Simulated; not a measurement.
Clean, relaxed (100) surface of Ir, space group Fm-3m (No. 225) (top face towards +c; held atoms: 1, 2, 3, 4, 5, 6, 7, 8):

```
CELL_PARAMETERS angstrom
5.43132 0.00000 0.00000
0.00000 5.43132 0.00000
0.00000 0.00000 21.76078
ATOMIC_POSITIONS crystal
Ir 0.25000 0.25000 0.36763
Ir 0.25000 0.75000 0.36763
Ir 0.75000 0.25000 0.36763
Ir 0.75000 0.75000 0.36763
Ir 0.50000 0.50000 0.45588
Ir 0.50000 0.00000 0.45588
Ir 0.00000 0.50000 0.45588
Ir 0.00000 0.00000 0.45588
Ir 0.75000 0.75000 0.54505
Ir 0.75000 0.25000 0.54505
Ir 0.25000 0.75000 0.54505
Ir 0.25000 0.25000 0.54505
Ir 0.00000 0.00000 0.62996
Ir 0.00000 0.50000 0.62996
Ir 0.50000 0.00000 0.62996
Ir 0.50000 0.50000 0.62996
```

Theory: DFT PBE+D3(BJ), scalar-relativistic, plane waves, PAW. Settings: cutoff 420 eV, Γ-centred mesh 4×4×1 on the computed 19-atom cell, Gaussian smearing of 0.10 eV; no spin polarisation. A dipole correction removes the field between periodic images along c.

COS is put on the top face, one molecule per 29.5 Å², and relaxed from 2 starts; the cell is lengthened along c to keep the vacuum. E_ads is per molecule, from the clean relaxed slab and the free relaxed molecule; negative means bound; no zero-point or thermal terms, forces under 0.04 eV/Å, and the free molecule is spin-polarised where open-shell. Heights count from the highest slab atom. Δp counts per cell along +c.

```json
{"start": "upright, lowest atom S over a hollow over Ir site", "E_ads (eV)": "-0.85", "molecule": "whole", "lowest atom's height (Å)": "1.33", "shortest contact": "S–Ir 2.37 Å", "Δφ top (eV)": "-0.68", "Δp (e·Å)": "+0.107"}
{"start": "random tilt, lowest atom S over a hollow over Ir site", "E_ads (eV)": "-4.69", "molecule": "splits into CO + S", "lowest atom's height (Å)": "1.34", "shortest contact": "C–Ir 2.04 Å", "Δφ top (eV)": "+0.42", "Δp (e·Å)": "-0.076"}
```

Each end is the local minimum that its start leads to. The pieces were run without spin polarisation.

Spin polarisation was left out, and a magnetic state may lie lower.

Wall time of the runs, where recorded: PBE+D3(BJ) cell relaxation, 1.9 s; PBE+D3(BJ) single point (3 runs, 3 to 19 atoms), 6.9 to 75 s each; PBE+D3(BJ) relaxation (4 runs, 3 to 19 atoms), 15 s to 38 min each. They ran on 4 threads of various Arm Neoverse and Intel Xeon processors. Launch command of the longest: `dft run input.yaml --threads 4 --pin off --max-ram 10240MiB --backend cpu --events-out ev --progress --plain --runs-dir out`. The times give a sense of scale, and aren't a controlled comparison. The hosts were shared, and the program was a development build.
